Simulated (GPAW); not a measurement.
The system is ErBi.

```xyz
2
Lattice="0.0000 3.0930 3.0930 3.0930 0.0000 3.0930 3.0930 3.0930 0.0000" Properties=species:S:1:pos:R:3 pbc="T T T"
Bi    0.0000    0.0000    0.0000
Er    3.0930    3.0930    3.0930
```

Alike in all runs: program GPAW 26.7.0; functional PBE; potentials or basis GPAW PAW data sets (gpaw-data 1.2.1); cutoff 800 eV; basis pw; k mesh 8 × 8 × 8; occupations fermi-dirac, width 0.05 eV.

Starts and where they ended:

| start | free energy over the lowest (meV/atom) | net moment (μB) | site or absolute moments (μB) | gap |
| --- | --- | --- | --- | --- |
| collinear spin, ferromagnetic start of up to 2.25 μB; fixed moment 2.25 | 0.0 | 2.25 | Bi -0.05; Er +2.39 | - |
| collinear spin, ferromagnetic start of up to 1.5 μB; fixed moment 1.5 | 162.3 | 1.50 | Bi -0.15; Er +1.99 | - |
| collinear spin, zero start; fixed moment 0 | 426.3 | 0.00 | - | - |
| collinear spin, ferromagnetic start of up to 0.75 μB; fixed moment 0.75 | 332.3 | 0.75 | Bi -0.09; Er +1.06 | - |
| collinear spin, ferromagnetic start of up to 3 μB; fixed moment 3 | 22.9 | 3.00 | Bi +0.12; Er +2.57 | - |
| collinear spin, ferromagnetic start of up to 3.75 μB; fixed moment 3.75 | 401.8 | 3.75 | Bi +0.22; Er +2.74 | - |

All polarised runs hold their moment fixed, so the table maps the energy against it. A still lower state may exist.

Caveats: one-centre terms of the f shell are cut off; the magnetic or orbital state may not be the lowest; spin-orbit coupling is left out, which moves the levels of the heavy elements; the total moment is fixed, so each spin has its own Fermi level; without U or exact exchange the f levels are misplaced, which can close gaps and shift moments and volumes; the run has no moments, though such compounds are often magnetic (some runs); a magnetic state may lie lower (some runs).

Time and hardware: 6 timed runs behind this (PBE single point; inputs of 2 atoms) took 1.9 to 3 min of wall time each (median 2.3 min), on one thread of Intel Xeon Platinum 8488C (Sapphire Rapids). The hosts were shared with other jobs, which can slow a run.
